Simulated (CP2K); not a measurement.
# AlIr in CP2K: the effect of functional

The system is AlIr.

```
Ir Al
1.0
     2.99455    0.00000    0.00000
     0.00000    2.99455    0.00000
     0.00000    0.00000    2.99455
Ir Al
1 1
Direct
  0.50000 0.50000 0.50000
  0.00000 0.00000 0.00000
```

The cell comes from a database or a generator and needn't be the stable form of this composition.

Alike in all runs:

* Program: CP2K 2026.2
* Task: band structure
* Potentials or basis: POTENTIAL_UZH Ir GTH-PBE-q17, Al GTH-PBE-q3; TZVP-MOLOPT-PBE-GTH basis
* Density cutoff: 9184 eV
* k mesh: 9 × 9 × 9
* Occupations: fermi-dirac, width 0.05 eV
* Spin: no spin polarisation

| functional | pressure (GPa) |
| --- | --- |
| PBE | 4.5 |
| LDA | -1.6 |
| PBEsol | 0.3 |
| revPBE | 5.6 |
| AM05 | -0.6 |
| BLYP | ? |
| HLE17 | -17.3 |

Task: What does the run with functional BLYP give?

Result: Pressure 11.1 GPa.

Caveats: the basis of atomic orbitals isn't converged, which shifts pressures, moduli and gaps; the potentials were made for another functional, which shifts forces and pressure (some runs); the potentials were made for a functional far from this one (some runs).

Timing: 7 timed runs behind this (inputs of 2 atoms) needed 55 s to 2.6 min of wall time each (median 61 s), on one thread of Arm Neoverse V1. Of these: LDA band structure, 55 s; PBE band structure, 60 s; AM05 band structure, 61 s; HLE17 band structure, 2.6 min. Each time covers all that its run computed. The hosts were shared with other jobs, which can slow a run.
